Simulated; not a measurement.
# PbS with Se replacing S — gradients around a point defect

Defect: Se replacing S, neutral cell, 54 atoms; a supercell of PbS (rock salt type, Fm-3m) built from a structure deposited in the COD (the entry's cell lengths or inner coordinates differ somewhat from later room-temperature determinations), with all atoms left at the host's positions.

```cif
data_Pb27SeS26
_symmetry_space_group_name_H-M 'Fm-3m'
_symmetry_Int_Tables_number 225
_cell_length_a 17.7945
_cell_length_b 17.7945
_cell_length_c 17.7945
_cell_angle_alpha 90.000
_cell_angle_beta 90.000
_cell_angle_gamma 90.000
loop_
_atom_site_label
_atom_site_type_symbol
_atom_site_symmetry_multiplicity
_atom_site_Wyckoff_symbol
_atom_site_fract_x
_atom_site_fract_y
_atom_site_fract_z
Pb1 Pb 32 f 0.3333 0.8333 0.8333
Pb2 Pb 24 e 0.5000 0.0000 0.8333
Pb6 Pb 48 h 0.8333 0.1667 0.0000
Pb27 Pb 4 a 0.0000 0.5000 0.5000
Se Se 4 b 0.5000 0.0000 0.0000
S29 S 48 i 0.6667 0.1667 0.0000
S32 S 32 f 0.8333 0.1667 0.1667
S42 S 24 e 0.0000 0.5000 0.3333
```

One atom of each set is listed; the run and its k-mesh use a cell of 54 atoms with edges of 12.58, 12.58, 12.58 Å.

Level of theory: DFT, PBE, plane waves and PAW, scalar-relativistic, 420 eV cutoff, Γ-centred 2×2×2 k-points, Fermi–Dirac smearing 0.01 eV.

V_zz is the principal component of the electric field gradient with the largest magnitude, η = (V_xx − V_yy)/V_zz and C_Q = eQV_zz/h.

Moments used: Q(33S) = -69.40 mb. A dash for C_Q marks nuclei without such a moment.

Task: List the sites by distance from the defect with their parameters.

Result: The run is not spin-polarised.

```json
{"site": "Se", "atoms alike": "1", "distance (Å)": "0.00", "to the next image (Å)": "12.58", "V_zz (10²¹ V/m²)": "0.00", "η": "–", "C_Q (MHz)": "–"}
{"site": "Pb2", "atoms alike": "6", "distance (Å)": "2.97", "to the next image (Å)": "10.69", "V_zz (10²¹ V/m²)": "-4.04", "η": "0.00", "C_Q (MHz)": "–"}
{"site": "S29", "atoms alike": "12", "distance (Å)": "4.19", "to the next image (Å)": "8.39", "V_zz (10²¹ V/m²)": "0.078", "η": "0.32", "C_Q (MHz)": "-0.130"}
{"site": "Pb1", "atoms alike": "8", "distance (Å)": "5.14", "to the next image (Å)": "8.90", "V_zz (10²¹ V/m²)": "-0.018", "η": "0.00", "C_Q (MHz)": "–"}
{"site": "S42", "atoms alike": "6", "distance (Å)": "5.93", "to the next image (Å)": "9.38", "V_zz (10²¹ V/m²)": "-0.044", "η": "0.00", "C_Q (MHz)": "0.074"}
{"site": "Pb6", "atoms alike": "12", "distance (Å)": "6.63", "to the next image (Å)": "6.63", "V_zz (10²¹ V/m²)": "0.061", "η": "0.18", "C_Q (MHz)": "–"}
{"site": "S32", "atoms alike": "8", "distance (Å)": "7.26", "to the next image (Å)": "7.26", "V_zz (10²¹ V/m²)": "-0.007", "η": "0.00", "C_Q (MHz)": "0.011"}
{"site": "Pb27", "atoms alike": "1", "distance (Å)": "8.90", "to the next image (Å)": "8.90", "V_zz (10²¹ V/m²)": "0.00", "η": "–", "C_Q (MHz)": "–"}
```

In the pure host every site is cubic and has no gradient, so all of these come from the defect and its images; values under about 0.05 can also be numerical noise.

The impurity has 6 Pb at 2.97 Å.

The defect repeats with the cell of 54 atoms, so it feels its images. Pb6, S32 and Pb27 lie about as near to a second image as to the first, so V_zz and η there (zeros too) aren't those beside a lone defect. Spin–orbit coupling is left out, which by the program's warning shifts gradients at and beside heavy atoms such as Pb by some per cent, and by up to a factor of two. With a gap of 0.3 eV on this mesh, small gradients can still move by 0.1 × 10²¹ V/m² or more as the k-mesh gets denser. The neighbours have not yet relaxed around the defect (largest force 0.34 eV/Å), and relaxing can change the values around it severalfold.

Time and hardware: a run of the calculation behind this (54 atoms in its input) took 48 s (wall time) on 4 threads of Arm Neoverse V2, with a peak memory of 6.4 GiB. Launch command: `dft run input.yaml --threads 4 --pin off --max-ram 8192MiB --backend cpu --events-out ev --progress --plain --runs-dir out`. The machine was shared with other jobs. The program was a development build.
